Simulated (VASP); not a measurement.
VASP 6.6.1 run: TlBr

INCAR

```
NELECT = 19.98
LREAL = .FALSE.
SIGMA = 0.02
LCHARG = .FALSE.
PREC = Accurate
GGA = AM
NBANDS = 17
ISMEAR = -1
NSW = 0
IVDW = 20
LWAVE = .FALSE.
EDIFF = 1E-7
LASPH = .TRUE.
NELM = 51
IBRION = -1
ISIF = 2
ENCUT = 520
```

KPOINTS

```
KPOINTS created by Atomic Simulation Environment
0
Gamma
6 6 6
0 0 0
```

POSCAR

```
Tl Br
 1.0000000000000000
     0.0000000000000000    3.3016900214999998    3.3016900214999998
     3.1785369836999999    0.0000000000000000    3.3016900214999998
     3.1785369836999999    3.3016900214999998    0.0000000000000000
 Tl  Br
   1   1
Cartesian
  0.0000000000000000  0.0000000000000000  0.0000000000000000
  3.1785369836999995  3.3016900215000002  3.3016900215000007
```

The recommended PBE PAW datasets give the neutral cell 20 valence electrons.

Command

```
mpirun -np 1 vasp_std
```

Standard output (part)

```
POSCAR found type information on POSCAR TlBr
 POSCAR found :  2 types and       2 ions
|     EEEEEEE  RRRRRR   RRRRRR   OOOOOOO  RRRRRR      ###     ###     ###     |
|     E        R     R  R     R  O     O  R     R     ###     ###     ###     |
|     E        R     R  R     R  O     O  R     R     ###     ###     ###     |
|     EEEEE    RRRRRR   RRRRRR   O     O  RRRRRR       #       #       #      |
|     E        R    R   R    R   O     O  R    R      ###     ###     ###     |
|     EEEEEEE  R     R  R     R  OOOOOOO  R     R     ###     ###     ###     |
|     vdw_forces_TS: ERROR unsupported xc-functional:                         |
|      please    define parameter VDW_SR for this functional                  |
|       ---->  I REFUSE TO CONTINUE WITH THIS SICK JOB ... BYE!!! <----       |
```

VASP stopped before the first electronic step.

The cell is charged and sits in a uniform background.

The run took about 0.8 s on one core of a shared host (Intel Xeon Platinum 8488C).
